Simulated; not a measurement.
# NbRh: the effect of functional

The system is NbRh.

```xyz
2
Lattice="2.8420 0.0000 0.0000 0.0000 2.8420 0.0000 0.0000 0.0000 3.8090" Properties=species:S:1:pos:R:3 pbc="T T T"
Rh    1.4210    1.4210    1.9045
Nb    0.0000    0.0000    0.0000
```

Alike in all runs:

- Program: an electronic-structure code
- Task: band structure
- Potentials or basis: all-electron LAPW, scalar-relativistic
- Cutoff: 247 eV (chosen from the basis error)
- Basis error allowed: 0.001 eV/atom
- k mesh: 9 × 9 × 7
- Occupations: fermi-dirac, width 0.05 eV
- Spin: no spin polarisation

| functional | pressure (GPa) |
| --- | --- |
| PBEsol | -1.0 |
| LDA | ? |
| r2SCAN | 3.7 |

Q: What does the run with functional LDA give?

A: Pressure -6.0 GPa.

Run times: 3 timed runs behind this (inputs of 2 atoms) needed 19 to 24 s of wall time each, on one thread of Intel Xeon Platinum 8488C (Sapphire Rapids). The hosts were shared, so the times are rough. The program was a development build.
